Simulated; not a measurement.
Zn3CdS4 in 6 trial structures

Zn3CdS4 was placed in 6 structures, taken from a database of computed structures, borrowed from other compounds or built from prototypes, and relaxed with PBEsol and then r2SCAN+rVV10, symmetry kept. Energies are static, from a final single point; gaps are the least over its mesh and special points. Computed values for non-magnetic cells; some structures come from databases, others from prototypes and may be hypothetical.

```tsv
start	ends in	volume (Å³/atom)	energy, r2SCAN+rVV10 (meV/atom)	gap, r2SCAN+rVV10 (eV)	shaken (PBEsol)
Mg3NiO4 type (No. 221)	Pm-3m	17.16	252	metal	returns (8 atoms)
database cell P-43m (8 atoms)	P-43m	20.67	0	2.29	returns (8 atoms)
Ca3CdO4 type (No. 65)	Cmmm	17.05	226	0.13	falls 230 meV
Al3GaN4 type (No. 6)	Pm	20.67	2	2.26	returns (8 atoms)
Ca3MnO4 type (No. 12)	C2/m	17.47	218	0.86	falls 6 meV
Na3PSe4 type (No. 217)	I-43m	17.35	735	metal	falls 508 meV
```
Energies count from the lowest cell; the last column tells what a randomly displaced small cell does when relaxed without symmetry, which tests only the distortions that fit it.

The two lowest cells, from database cell P-43m (8 atoms) and Al3GaN4 type (No. 6), differ by 2 meV an atom, too little for a functional to decide. With PBEsol some shaken cells land within 15 meV an atom of the lowest symmetric one. Other structures, not tried here, could lie lower.

The cells shaken are PBEsol's, whose volumes can differ from those tabled by ten per cent. The falls are PBEsol's, in meV an atom on the shaken cell's own mesh; a cell that falls isn't a minimum, and its place in the table may change once it distorts.

The cells in order of energy (the first three):
- database cell P-43m (8 atoms): P-43m, 20.67 Å³ an atom. Zn is surrounded by 4 S at 2.34 Å; Cd is surrounded by 4 S at 2.50 Å; S is surrounded by 3 Zn at 2.34 Å and 1 Cd at 2.50 Å.
- Al3GaN4 type (No. 6): Pm, 20.67 Å³ an atom. Around Zn lie 4 S at 2.30–2.34 Å; around Zn lie 4 S at 2.31–2.36 Å; around Zn lie 4 S at 2.34–2.36 Å; around Cd lie 4 S at 2.49–2.51 Å; around S lie 3 Zn at 2.35–2.36 Å and 1 Cd at 2.51 Å; around S lie 4 Zn at 2.34–2.36 Å; around S lie 2 Zn at 2.30–2.31 Å and 2 Cd at 2.49 Å; around S lie 3 Zn at 2.33–2.34 Å and 1 Cd at 2.50 Å.
- Ca3MnO4 type (No. 12): C2/m, 17.47 Å³ an atom. Zn is surrounded by 6 S at 2.41–2.65 Å; Zn is surrounded by 5 S at 2.45–2.51 Å; Cd is surrounded by 6 S at 2.59–2.72 Å; S is surrounded by 3 Zn at 2.41–2.45 Å and 2 Cd at 2.72 Å; S is surrounded by 5 Zn at 2.49–2.65 Å and 1 Cd at 2.59 Å.

The lowest symmetric cell:
```
CELL_PARAMETERS angstrom
5.48841 0.00000 0.00000
0.00000 5.48841 0.00000
0.00000 0.00000 5.48841
ATOMIC_POSITIONS crystal
Zn 0.00000 0.50000 0.50000
Zn 0.50000 0.00000 0.50000
Zn 0.50000 0.50000 0.00000
Cd 0.00000 0.00000 0.00000
S 0.26262 0.26262 0.26262
S 0.73738 0.73738 0.26262
S 0.26262 0.73738 0.73738
S 0.73738 0.26262 0.73738
```

Spin-orbit coupling is left out.

Wall times with 8 atoms in the input: r2SCAN+rVV10 single point (6 runs), 9.6 to 32 s each; PBEsol relaxation (12 runs), 8.6 s to 3.3 min each; r2SCAN+rVV10 relaxation (6 runs), 14 to 84 s each. They ran on 4 threads of Arm Neoverse V1 or Arm Neoverse V2. Launch command: `dft run input.yaml --threads 4 --pin off --max-ram 4608MiB --backend cpu --events-out ev --progress --plain --runs-dir out`. Each time covers all that its run computed. The hosts were shared with other jobs. The program was a development build.
